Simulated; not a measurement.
**LaFeO3: from a guess to a relaxed structure**

The task: take a trial cell of LaFeO3 to zero force and stress.

Computed with an electronic-structure code (DFT PBE, scalar-relativistic, plane waves, PAW, unless a step's input says otherwise).

## 1. Starting point

The structure is cubic, space group Pm-3m (No. 221). The conventional cell has a = 3.833 Å, b = 3.833 Å, c = 3.833 Å, α = 90.00°, β = 90.00°, γ = 90.00°. Around La (site symmetry m-3m) lie 12 O at 2.71 Å. Fe (site symmetry m-3m) has 6 O at 1.92 Å in its first shell of neighbours. Around O (site symmetry 4/mmm) lie 2 Fe at 1.92 Å and 4 La at 2.71 Å.

Coordinates:

```cif
data_structure
_symmetry_space_group_name_H-M 'P 1'
_symmetry_Int_Tables_number 1
_cell_length_a 3.8328
_cell_length_b 3.8328
_cell_length_c 3.8328
_cell_angle_alpha 90.000
_cell_angle_beta 90.000
_cell_angle_gamma 90.000
_cell_volume 56.31
loop_
_atom_site_label
_atom_site_type_symbol
_atom_site_fract_x
_atom_site_fract_y
_atom_site_fract_z
_atom_site_occupancy
La1 La 0.50000 0.50000 0.50000 1
Fe1 Fe 0.00000 0.00000 0.00000 1
O1 O 0.50000 0.00000 0.00000 1
O2 O 0.00000 0.50000 0.00000 1
O3 O 0.00000 0.00000 0.50000 1
```

Recipe of the guess: species swapped into a database cell of LaCoO3 (Pm-3m, No. 221), with Fe on the Co sites. Its size is a rough estimate.

## 2. A first look at the guess

input.yaml reads:

```yaml
crystal:
  lattice:
    - [3.83283231, 0.0, 0.0]
    - [0.0, 3.83283231, 0.0]
    - [0.0, 0.0, 3.83283231]
  atoms:
    - { symbol: La, position: [0.5, 0.5, 0.5] }
    - { symbol: Fe, position: [0.0, 0.0, 0.0], spin: 4.0 }
    - { symbol: O, position: [0.5, 0.0, 0.0] }
    - { symbol: O, position: [0.0, 0.5, 0.0] }
    - { symbol: O, position: [0.0, 0.0, 0.5] }
basis:
  ecutwfc: 420
kpoints:
  mp_grid: { grid: [4, 4, 4] }
hamiltonian:
  xc: pbe
scf:
  occupations: { method: gaussian, width: 0.1 }
  lower_state_search: "off"
output:
  forces: true
  stress: true
  eigenvalues: true
  populations: true
magnetization:
  spin_polarized: true
```

Command:

```console
$ dft run input.yaml --threads 1 --pin off --max-ram 2560MiB --backend cpu --events-out ev --progress --plain --runs-dir out
```

The log of the run, shortened:

```text
[...]
SCF converged after 16 iterations
Magnetization: 2.3750 μB (23.6875 up, 21.3125 down)
Absolute magnetization: 2.5404 μB (∫|ρ↑−ρ↓|, with the PAW one-centre terms)
Spin contamination: 0.0402 ħ² per cell (⟨S²⟩ above its minimum at these occupations)
Per-site moments (μB) at R_I (Å): [(-0.002831480557373311, 1.1179664584901585), (2.034210460507046, 0.7905216639375), (0.042524920791562025, 0.7905216639375), (0.04252492079156189, 0.7905216639375), (0.04252492079156208, 0.7905216639375)]
Free energy (F): -12437.219977 eV
[...]
E sigma→0 (E₀):  -12437.213805 eV
Entropy (-TS):   -0.012344 eV (-2.469 meV/atom)
Fermi energy:    14.898347 eV
[...]
--- Forces (eV/Å), atoms counted from 1 ---
  atom   1  La     0.00000000     0.00000000     0.00000000
  atom   2  Fe    -0.00000000     0.00000000    -0.00000000
  atom   3  O     -0.00000000    -0.00000000     0.00000000
  atom   4  O      0.00000000     0.00000000    -0.00000000
  atom   5  O      0.00000000     0.00000000     0.00000000
[...]
--- Stress (GPa, compression-positive) ---
        1.910064       0.000000       0.000000
       -0.000000       1.910064       0.000000
        0.000000       0.000000       1.910064
  P = ⅓ Tr σ = 1.9101 GPa (19.101 kbar)
--- Band table (eV; the first three rows and the last of 20) ---
[...]
--- Löwdin populations: 5 sites ---
  site symbol       q [e]    m [muB]
     0     La     10.0932     0.0104
     1     Fe     14.8723     2.1450
     2      O      6.6318     0.0717
     3      O      6.6318     0.0717
     4      O      6.6318     0.0717
  spilling = 0.003092 (of n_electrons = 45.000000)
```

It took 3.8 s on 1 thread of Arm Neoverse V2, shared host; peak memory 0.33 GiB.

By site:

```tsv
atom	moment in the atom's sphere (μB)	Löwdin electrons
La1	0.00	10.09
Fe2	2.03	14.87
O3	0.04	6.63
O4	0.04	6.63
O5	0.04	6.63
```

Read-out: pressure 1.9 GPa, largest force 0.00 eV/Å, gap on this mesh none (metal). The relaxation goes to the converged mesh at once.

## 3. Full relaxation

input.yaml reads:

```yaml
crystal:
  lattice:
    - [3.83283231, 0.0, 0.0]
    - [0.0, 3.83283231, 0.0]
    - [0.0, 0.0, 3.83283231]
  atoms:
    - { symbol: La, position: [0.5, 0.5, 0.5] }
    - { symbol: Fe, position: [0.0, 0.0, 0.0], spin: 2.24 }
    - { symbol: O, position: [0.5, 0.0, 0.0] }
    - { symbol: O, position: [0.0, 0.5, 0.0] }
    - { symbol: O, position: [0.0, 0.0, 0.5] }
basis:
  ecutwfc: 420
kpoints:
  mp_grid: { grid: [10, 10, 10] }
hamiltonian:
  xc: pbe
scf:
  occupations: { method: gaussian, width: 0.1 }
output:
  forces: true
  stress: true
  eigenvalues: true
  populations: true
magnetization:
  spin_polarized: true
relax:
  adjacent_minimum: "off"
  f_tol: 0.01
  max_steps: 80
  cell: { stress_tol: 0.05 }
```

Command:

```console
$ dft run input.yaml --threads 1 --pin off --max-ram 2560MiB --backend cpu --events-out ev --progress --plain --runs-dir out
```

The log of the run:

```text
Warning: RAYON_NUM_THREADS=1 ignored (pool sized by the plan → 1); use --threads N
La: projections on atomic orbitals take those of the free atom [Kr 4d10] 4f0 5s2 5p6 5d1 6s2, of charge +0.00 (hamiltonian.pseudopotentials.projection_atoms); the dataset's partial waves leave at most 1.9e-5 of an orbital's norm unspanned inside its sphere
Engine: dft, aarch64-unknown-linux-gnu
Pseudopotentials: kind: paw
Pseudopotential: La, paw, valence charge 11, recommended cutoff 420 eV (normal), La.paw
Pseudopotential: Fe, paw, valence charge 16, recommended cutoff 420 eV (normal), Fe.paw
Pseudopotential: O, paw, valence charge 6, recommended cutoff 420 eV (normal), O.paw
Functional definition: PBE
  parameter kappa = 0.804
  parameter beta = 0.06672455060314922
  exchange = pbe_x(kappa = kappa, mu = beta*pi^2/3)
  correlation = pbe_c(beta = beta)
Crystal: 5 atoms, lattice volume = 56.307 Å³
Basis set: ecut = 420 eV, 1141 PW (Γ), exchange–correlation on 54×54×54 points (8 copies of the dense FFT grid, shifted against one another)
Bands: 29, of which v1, the nominal top of the filled ones, is band 23 counted from 1 (22 counted from 0)
Symmetry: 48 space group operations
Space group: Pm-3m (ITA 221), of the structure as read, at distance tolerance 3.8e-5 Å
Magnetic group: BNS 221.92 (UNI 1594), of the structure as read, at distance tolerance 3.8e-5 Å
k-points: 56 of 1000
Non-local potential: La, projectors of the file, l = 0: 3, l = 1: 2, l = 2: 2, l = 3: 3
Non-local potential: Fe, projectors of the file, l = 0: 3, l = 1: 2, l = 2: 3, l = 3: 1
Non-local potential: O, projectors of the file, l = 0: 2, l = 1: 2, l = 2: 1
PAW form: soft (Blöchl's): semilocal exchange-correlation on the pseudo side does not see the compensation charge
PAW one-centre angular grid: La, 590 points (default); XC on 64 Gauss nodes
PAW one-centre angular grid: Fe, 590 points (default); XC on 64 Gauss nodes
PAW one-centre angular grid: O, 110 points (default); XC on 64 Gauss nodes
Initial density: superposition of atomic densities (chi_scale 0.1, normalization cell, long waves kept (reshape's long-wave potential 0.00 eV rms))
Starting moments: Σ|m| = 2.24 μB on 1 of 5 sites
Initial wavefunctions: pseudopotential atomic-orbital guess
Functional: x = pbe(κ = 0.804, μ = 0.2195149727645171), c = pbe(β = 0.06672455060314922)
SCF iter   1: F=—  HF=-12436.189381 eV  |F-HF|=—  |Δ(HF+E_count)|=         —  Δρ=4.83e-2 (↑4.83e-2 ↓3.75e-2)  dr2=2.07e0  dr2_m=3.14e-1  M=2.507 μB ∫|m|=2.624 μB  β_m=0.30  ethr=3.10e-3  ⟨swp⟩=3.9  Hψ=11213  notcnv=0
Mixer restart at iter 1: flushing history
preconditioner: auto → Kerker (q_TF=auto, 2.628 Å⁻¹)  [metal: Δε(μ)=0.004 eV  Ē_g=9.779 eV  σ=0.100 eV  W_gap=0.02  n_scr=18 (ndim 8)  ℏωp=29.3 eV  f_vac=0.000  D(μ)=2.77/eV (n_scr^D=26)]
spin=Collinear: Kerker preconditioning applied to the charge; magnetization (m = ρ↑ − ρ↓) channel mixes plain (no charge-response kernel on spin).
SCF iter   2: F=—  HF=-12436.602202 eV  |F-HF|=—  |Δ(HF+E_count)|=   4.13e-1  Δρ=2.92e-2 (↑2.92e-2 ↓2.34e-2)  dr2=3.90e-1  dr2_m=1.66e-1  M=2.574 μB ∫|m|=2.619 μB  β_m=0.46  ethr=3.10e-3  ⟨swp⟩=2.5  Hψ=5571  notcnv=0  defer=63
SCF iter   3: F=—  HF=-12437.048203 eV  |F-HF|=—  |Δ(HF+E_count)|=   4.46e-1  Δρ=1.44e-2 (↑1.44e-2 ↓1.14e-2)  dr2=1.07e-1  dr2_m=4.67e-2  M=2.635 μB ∫|m|=2.689 μB  β_m=0.59  ethr=8.67e-4  ⟨swp⟩=2.4  Hψ=5159  notcnv=0  defer=68
SCF iter   4: F=—  HF=-12437.199630 eV  |F-HF|=—  |Δ(HF+E_count)|=         —  Δρ=6.10e-3 (↑4.91e-3 ↓6.10e-3)  dr2=9.40e-3  dr2_m=1.13e-2  M=2.748 μB ∫|m|=2.829 μB  β_m=0.59  ethr=2.38e-4  ⟨swp⟩=2.1  Hψ=6563  notcnv=0  defer=109
Mixer restart at iter 4: flushing history
SCF iter   5: F=—  HF=-12437.201669 eV  |F-HF|=—  |Δ(HF+E_count)|=   2.04e-3  Δρ=3.69e-3 (↑3.69e-3 ↓2.95e-3)  dr2=4.16e-3  dr2_m=4.63e-3  M=2.763 μB ∫|m|=2.848 μB  β_m=0.80  ethr=2.09e-5  ⟨swp⟩=2.2  Hψ=6172  notcnv=0  defer=108
SCF iter   6: F=—  HF=-12437.204094 eV  |F-HF|=—  |Δ(HF+E_count)|=   2.43e-3  Δρ=2.96e-3 (↑2.10e-3 ↓2.96e-3)  dr2=9.43e-3  dr2_m=1.34e-4  M=2.777 μB ∫|m|=2.871 μB  β_m=0.63  ethr=9.24e-6  ⟨swp⟩=2.1  Hψ=6072  notcnv=0  defer=109
SCF iter   7: F=—  HF=-12437.203057 eV  |F-HF|=—  |Δ(HF+E_count)|=   1.04e-3  Δρ=3.82e-4 (↑3.82e-4 ↓3.26e-4)  dr2=1.73e-4  dr2_m=1.38e-5  M=2.782 μB ∫|m|=2.874 μB  β_m=0.81  ethr=9.24e-6  ⟨swp⟩=2.0  Hψ=6196  notcnv=0  defer=108
SCF iter   8: F=—  HF=-12437.203083 eV  |F-HF|=—  |Δ(HF+E_count)|=   2.68e-5  Δρ=1.43e-4 (↑1.43e-4 ↓1.33e-4)  dr2=3.31e-5  dr2_m=1.31e-6  M=2.782 μB ∫|m|=2.873 μB  β_m=0.77  ethr=3.84e-7  ⟨swp⟩=2.0  Hψ=5500  notcnv=0  defer=106
SCF iter   9: F=—  HF=-12437.203078 eV  |F-HF|=—  |Δ(HF+E_count)|=   5.00e-6  Δρ=9.04e-5 (↑6.88e-5 ↓9.04e-5)  dr2=9.86e-6  dr2_m=1.38e-7  M=2.782 μB ∫|m|=2.873 μB  β_m=0.88  ethr=7.35e-8  ⟨swp⟩=2.0  Hψ=5468  notcnv=0  defer=106
SCF iter  10: F=—  HF=-12437.203082 eV  |F-HF|=—  |Δ(HF+E_count)|=   3.66e-6  Δρ=2.27e-5 (↑1.73e-5 ↓2.27e-5)  dr2=9.55e-7  dr2_m=3.46e-8  M=2.782 μB ∫|m|=2.873 μB  β_m=0.94  ethr=2.19e-8  ⟨swp⟩=2.0  Hψ=4472  notcnv=0  defer=106
SCF iter  11: F=—  HF=-12437.203083 eV  |F-HF|=—  |Δ(HF+E_count)|=   4.88e-7  Δρ=1.49e-5 (↑7.97e-6 ↓1.49e-5)  dr2=1.79e-7  dr2_m=1.18e-8  M=2.782 μB ∫|m|=2.873 μB  β_m=0.97  ethr=2.12e-9  ⟨swp⟩=2.3  Hψ=5465  notcnv=0  defer=106
SCF iter  12: F=—  HF=-12437.203083 eV  |F-HF|=—  |Δ(HF+E_count)|=   5.69e-8  Δρ=2.02e-6 (↑1.54e-6 ↓2.02e-6)  dr2=4.14e-9  dr2_m=1.05e-9  M=2.782 μB ∫|m|=2.873 μB  β_m=0.99  ethr=3.99e-10  ⟨swp⟩=2.3  Hψ=5405  notcnv=0  defer=106
SCF iter  13: F=-12437.203083 eV  HF=-12437.203083 eV  |F-HF|=1.18e-10  |Δ(HF+E_count)|=  1.69e-10  Δρ=5.65e-7 (↑5.65e-7 ↓2.37e-7)  dr2=2.21e-10  dr2_m=4.77e-11  M=2.782 μB ∫|m|=2.873 μB  ethr=9.21e-12  ⟨swp⟩=6.4  Hψ=11857  notcnv=0
SCF 1 converged in 13 iterations: F = -12437.203083 eV  dr2 = 2.21e-10
relax step   1: F+E_penalty+E_count = -12437.20308257 eV  Δ(F+E_penalty+E_count) = +0.000e0 eV  max|allowed force component| = 1.006e-28 eV/Å  Δτ_max = 0.0000 Å  P = +3.852 GPa  Ω = 56.307 Å³  (13 SCF iters, dr2 threshold 1.00e-7 eV, accepted)
[... from here on, the SCF cycles and remarks between the steps are left out ...]
relax step   2: F+E_penalty+E_count = -12437.21246305 eV  Δ(F+E_penalty+E_count) = -9.380e-3 eV  max|allowed force component| = 2.340e-30 eV/Å  Δτ_max = 0.0000 Å  P = +0.878 GPa  Ω = 57.218 Å³  energy of the carried Pulay correction = -3.844e-3 eV  (10 SCF iters, dr2 threshold 5.00e-7 eV, accepted)
relax step   3: F+E_penalty+E_count = -12437.21216335 eV  Δ(F+E_penalty+E_count) = +2.997e-4 eV  max|allowed force component| = 2.482e-30 eV/Å  Δτ_max = 0.0000 Å  P = +0.127 GPa  Ω = 57.493 Å³  energy of the carried Pulay correction = -4.991e-3 eV  (9 SCF iters, dr2 threshold 5.00e-7 eV, accepted)
relax step   4: F+E_penalty+E_count = -12437.21198399 eV  Δ(F+E_penalty+E_count) = +1.794e-4 eV  max|allowed force component| = 8.835e-30 eV/Å  Δτ_max = 0.0000 Å  P = +0.011 GPa  Ω = 57.541 Å³  energy of the carried Pulay correction = -5.191e-3 eV  (8 SCF iters, dr2 threshold 4.02e-8 eV, accepted)
relax step   5: F+E_penalty+E_count = -12437.21775822 eV  Δ(F+E_penalty+E_count) = -5.774e-3 eV  max|allowed force component| = 7.994e-30 eV/Å  Δτ_max = 0.0000 Å  P = +0.181 GPa  Ω = 57.541 Å³  stress off target by 1.81e-1 GPa  SCF on the basis re-selected at this cell (its energy is not comparable with the rows above)  (8 SCF iters)
relax step   6: F+E_penalty+E_count = -12437.21747464 eV  Δ(F+E_penalty+E_count) = +2.836e-4 eV  max|allowed force component| = 3.747e-30 eV/Å  Δτ_max = 0.0000 Å  P = +0.008 GPa  Ω = 57.620 Å³  energy of the carried Pulay correction = -3.293e-4 eV  (9 SCF iters, dr2 threshold 8.18e-8 eV, accepted)
relax step   7: F+E_penalty+E_count = -12437.21783195 eV  Δ(F+E_penalty+E_count) = -3.573e-4 eV  max|allowed force component| = 4.733e-30 eV/Å  Δτ_max = 0.0000 Å  P = +0.012 GPa  Ω = 57.620 Å³  stress off target by 1.25e-2 GPa  SCF on the basis re-selected at this cell (its energy is not comparable with the rows above)  (5 SCF iters)
basis re-selected at this cell: Δ(F+E_penalty+E_count) = -3.573e-4 eV, ΔP = +0.005 GPa vs the last step (what re-selecting the basis moved, of the pressure what is left beyond the Pulay correction that the steps carried, after the strain that the cell walked since its last selection, with what the two solves' SCF thresholds leave and, on support functions, any second-order correction that the steps lacked; it is no measure of the basis error at this ecutwfc). This SCF's stress stands 1.25e-2 GPa from its target on what of the cell is left free (relax.cell.stress_tol is 5.00e-2 GPa) and its largest allowed force component is 4.73e-30 eV/Å (relax.f_tol is 1.00e-2 eV/Å): within both
SCF converged after 5 iterations
Magnetization: 2.9078 μB (23.9539 up, 21.0461 down)
Absolute magnetization: 2.9994 μB (∫|ρ↑−ρ↓|, with the PAW one-centre terms)
Spin contamination: 0.0435 ħ² per cell (⟨S²⟩ above its minimum at these occupations)
Per-site moments (μB) at R_I (Å): [(-0.003045909122995836, 1.126591894379797), (2.4278824195827915, 0.7966207681457531), (0.07511997167447536, 0.7966207681457531), (0.07511997167447594, 0.7966207681457531), (0.07511997167447572, 0.7966207681457531)]
Free energy (F): -12437.217832 eV
Harris-Foulkes:  -12437.217832 eV  (|F-HF|=2.36e-11)
Internal energy: -12437.201592 eV  (E = F + TS)
E sigma→0 (E₀):  -12437.209712 eV
Entropy (-TS):   -0.016240 eV (-3.248 meV/atom)
Fermi energy:    14.580734 eV
--- Per-component energies (eV) ---
  E_band       = -222.732172
  E_kinetic    = 1061.913139
  E_local      = -4037.205854  (includes V_loc(G=0)·N_el)
  E_nonlocal   = 461.726386
  E_hartree    = 1669.610402
  E_xc         = -478.546408
  E_vxc        = -581.949091  (∫ρ·V_xc dr)
  E_paw        = -7255.821826  (= ΣΔE_a)
  E_vpaw       = -466.446490  (= ΣTr[D̂ρ^β])
  E_aug_tail   = 0.008580  (compensation charges beyond the density's cutoff)
  E_ewald      = -3858.886011
  E_smearing   = -0.016240  (= −TS)
  E_closure    = 0.000000  (closes the sum)
  Σ components = -12437.217832   (vs F -12437.217832, Δ=0.00e0)
--- Forces (eV/Å), atoms counted from 1 ---
  atom   1  La    -0.00000000     0.00000000    -0.00000000
  atom   2  Fe     0.00000000     0.00000000     0.00000000
  atom   3  O      0.00000000     0.00000000     0.00000000
  atom   4  O     -0.00000000    -0.00000000     0.00000000
  atom   5  O      0.00000000    -0.00000000     0.00000000
  max |Σ_I F_I| component: 5.26e-30 eV/Å
--- Stress (GPa, compression-positive) ---
        0.012482      -0.000000       0.000000
       -0.000000       0.012482      -0.000000
        0.000000      -0.000000       0.012482
  P = ⅓ Tr σ = 0.0125 GPa (0.125 kbar)
--- Band table (eV; the first three rows and the last of 112) ---
  k-point 0 ↑: bands = ["-75.1410", "-41.1804", "-41.1804", "-41.1804", "-18.3215", "-5.4974", "-4.1266", "-4.1266", "-1.8509", "-1.8509", "-1.8509", "8.7482", "8.7482", "8.7482", "10.7139", "10.7139", "10.7139", "11.0560", "11.0560", "11.0560", "11.9631", "11.9631", "11.9631", "12.4062", "12.4062", "15.7095", "15.7095", "16.6216", "16.8046"]
[... 3 lines left out ...]
--- Relaxed structure (5 steps of the walk, 5 accepted, 2 SCFs on fresh bases) ---
  F+E_penalty+E_count = -12437.21783195 eV   max|allowed force component| = 4.733e-30 eV/Å   (the final SCF, on the basis selected at the relaxed cell)
  cell:  # Å, volume = 57.6200 Å³
    - [3.8624037243430456, 3.0895126191211906e-34, -2.4876595115001794e-34]
    - [3.0895126191211906e-34, 3.8624037243430456, 3.209883240645393e-35]
    - [-2.4876595115001794e-34, 0.0, 3.8624037243430456]
  atoms:
    - { symbol: La, position: [0.5, 0.5, 0.5] }
    - { symbol: Fe, position: [-2.6799049734778652e-34, -1.0049643650553342e-35, -3.3498812168629816e-36] }
    - { symbol: O, position: [0.5, -2.4454132882960436e-34, -3.349881216838229e-36] }
    - { symbol: O, position: [-2.009928730107326e-34, 0.5, -3.349881216838228e-36] }
    - { symbol: O, position: [1.339952486736548e-34, 2.3449168517928904e-35, 0.5] }
--- Löwdin populations: 5 sites ---
  site symbol       q [e]    m [muB]
     0     La     10.0706     0.0114
     1     Fe     14.8079     2.5455
     2      O      6.6587     0.1145
     3      O      6.6587     0.1145
     4      O      6.6587     0.1145
  spilling = 0.003230 (of n_electrons = 45.000000)
```

It took 88 s on 1 thread of Arm Neoverse V2, shared host; peak memory 0.46 GiB.

The steps of the relaxation:

| step | energy from step 1 (eV/cell) | largest force component (eV/Å) | pressure (GPa) | volume (Å³) |
| --- | --- | --- | --- | --- |
| 1 | 0.0000 | 0.0000 | 3.85 | 56.31 |
| 2 | -0.0094 | 0.0000 | 0.88 | 57.22 |
| 3 | -0.0091 | 0.0000 | 0.13 | 57.49 |
| 4 | -0.0089 | 0.0000 | 0.01 | 57.54 |
| 5 | -0.0147 | 0.0000 | 0.18 | 57.54 |
| 6 | -0.0144 | 0.0000 | 0.01 | 57.62 |
| 7 | -0.0147 | 0.0000 | 0.01 | 57.62 |

Step 1 is the start. Steps 5, 7 each repeat the geometry before them on a plane-wave basis chosen anew, so the energy can jump there without any move.

|  | before | after | change |
| --- | --- | --- | --- |
| a (Å) | 3.833 | 3.862 | +0.8 % |
| b (Å) | 3.833 | 3.862 | +0.8 % |
| c (Å) | 3.833 | 3.862 | +0.8 % |
| volume (Å³/atom) | 11.26 | 11.52 | +2.3 % |
| shortest distance (Å) | 1.916 | 1.931 | +0.8 % |
| space group (0.01 Å) | Pm-3m | Pm-3m | same |

Forces and stress were held to the start's 48 operations: a distortion of lower symmetry was not tested.

Site by site:

```tsv
atom	moment in the atom's sphere (μB)	Löwdin electrons
La1	0.00	10.07
Fe2	2.43	14.81
O3	0.08	6.66
O4	0.08	6.66
O5	0.08	6.66
```

## 4. What came out

| quantity | value |
| --- | --- |
| symmetry at the end (tolerance 0.05 Å) | space group Pm-3m (No. 221) |
| conventional cell | a = 3.862 Å, b = 3.862 Å, c = 3.862 Å, α = 90.00°, β = 90.00°, γ = 90.00° |
| volume | 11.52 Å³/atom |
| energy over the elements (uncorrected; H, N, O, F and Cl as molecules) | -2.34 eV/atom |
| gap on the mesh | none (metal) |
| total moment | 2.91 μB/cell |

**Reading.** The space group Pm-3m (No. 221) is kept, and the volume per atom grows by 2.3 % from the first guess. It lies below the elements, which doesn't yet make it stable: competing phases were not computed in this session. No finished test with a distortion of lower symmetry is shown, so the end may be a saddle point. Spin-orbit coupling is left out for La. With one magnetic atom in the cell only ferromagnetic order fits, and no U was applied, so an antiferromagnetic state was not tested. Without a U such compounds often come out metallic though many are antiferromagnetic insulators. Other magnetic orders were not searched.
